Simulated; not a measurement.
# LiHg3: a relaxation, part 3 of 3

The task: find the equilibrium cell of LiHg3.

DFT PBEsol, scalar-relativistic, plane waves, PAW. Earlier steps stand in the parts before.

## Step 4: Variant: ecutwfc 550 eV, dr2_threshold 1.0e-08

input.yaml

```yaml
crystal:
  lattice:
    - [6.2684539212, 0.0, 0.0]
    - [-3.1342269606, 5.4286403382, 0.0]
    - [0.0, 0.0, 4.7325516599]
  atoms:
    - { symbol: Li, position: [0.6666666667, 0.3333333333, 0.75] }
    - { symbol: Li, position: [0.3333333333, 0.6666666667, 0.25] }
    - { symbol: Hg, position: [0.1711224861, 0.3422449722, 0.75] }
    - { symbol: Hg, position: [0.6577550278, 0.8288775139, 0.75] }
    - { symbol: Hg, position: [0.1711224861, 0.8288775139, 0.75] }
    - { symbol: Hg, position: [0.8288775139, 0.6577550278, 0.25] }
    - { symbol: Hg, position: [0.3422449722, 0.1711224861, 0.25] }
    - { symbol: Hg, position: [0.8288775139, 0.1711224861, 0.25] }
basis:
  ecutwfc: "550 eV"
kpoints:
  mp_grid: { grid: [6, 6, 8] }
hamiltonian:
  xc: pbesol
scf:
  occupations: { method: gaussian, width: 0.1 }
  convergence: { dr2_threshold: 1.0e-08 }
output:
  forces: true
  eigenvalues: true
  stress: true
```

Run with:

```bash
> dft run input.yaml --threads 2 --pin off --max-ram 5120MiB --backend cpu --events-out ev --progress --plain --runs-dir out
```

Log, cut to the lines that bear on the results:

```text
Warning: output.stress: scf.convergence.dr2_threshold = 1e-8 eV is looser than the 8e-10 eV advised for a printed stress (1e-10 eV for each atom of the cell: 8). What an SCF threshold leaves in a stress goes as its square root, and in the free energy as the threshold itself, and one [...]
Warning: RAYON_NUM_THREADS=2 ignored (pool sized by the plan → 2); use --threads N
[...]
Pseudopotentials: kind: paw
Pseudopotential: Li, paw, valence charge 3, recommended cutoff 420 eV (normal), Li.paw
Pseudopotential: Hg, paw, valence charge 20, recommended cutoff 420 eV (normal), Hg.paw
[...]
  atom   2  Li     0.00000000    -0.00000000     0.00000000
  atom   3  Hg    -0.00000000     0.00094367     0.00000000
  atom   4  Hg    -0.00081724    -0.00047184     0.00000000
  atom   5  Hg     0.00081724    -0.00047184     0.00000000
  atom   6  Hg     0.00000000    -0.00094367     0.00000000
  atom   7  Hg     0.00081724     0.00047184     0.00000000
  atom   8  Hg    -0.00081724     0.00047184     0.00000000
[...]
--- Stress (GPa, compression-positive) ---
        0.044651       0.000000       0.000000
        0.000000       0.044651       0.000000
        0.000000       0.000000       0.021130
  P = ⅓ Tr σ = 0.0368 GPa (0.368 kbar)
--- Band table (eV; the first three rows and the last of 35) ---
[...]
```

Run time: 4.2 s. Hardware: 2 threads of AMD EPYC 9R45 (Zen 5), shared host; peak memory 0.86 GiB.

| run | ending | energy change | pressure (GPa) | gap (eV) | force (eV/Å) | cycles | time |
| --- | --- | --- | --- | --- | --- | --- | --- |
| step 3 | converged | 0 | 0.0 | 0.00 | 0.00 | - | 16 s |
| variant | converged | -1.1 meV/atom | 0.0 | 0.00 | 0.00 | 8 | 4.2 s |

Changing the cutoff and convergence setting moves the energy by -1.1 meV/atom. More plane waves (550 against 420 eV) lower the energy, so the reference carries about that much basis error.

## Step 5: What came out

What follows sums up all 3 parts. Changes of volume or cell count from the first structure of part 1.

| quantity | value |
| --- | --- |
| relaxed cell | a = 6.268 Å, b = 6.268 Å, c = 4.733 Å, α = 90.00°, β = 90.00°, γ = 120.00° |
| space group (0.01 Å) | P6_3/mmc (No. 194) |
| volume | 20.13 Å³/atom |
| formation energy (elements from runs with the same settings, not shown) | -0.26 eV/atom |
| gap on the mesh | none (metal) |
| step 4, run with ecutwfc 550 eV, dr2_threshold 1.0e-08 (against step 3) | -1.1 meV/atom |

In words: Relaxation lowered the volume by 7.3 %. The shape changed too: the edges of the input's cell moved by -4.0, -4.0, +0.5 %. The runs treat Hg without spin-orbit coupling.
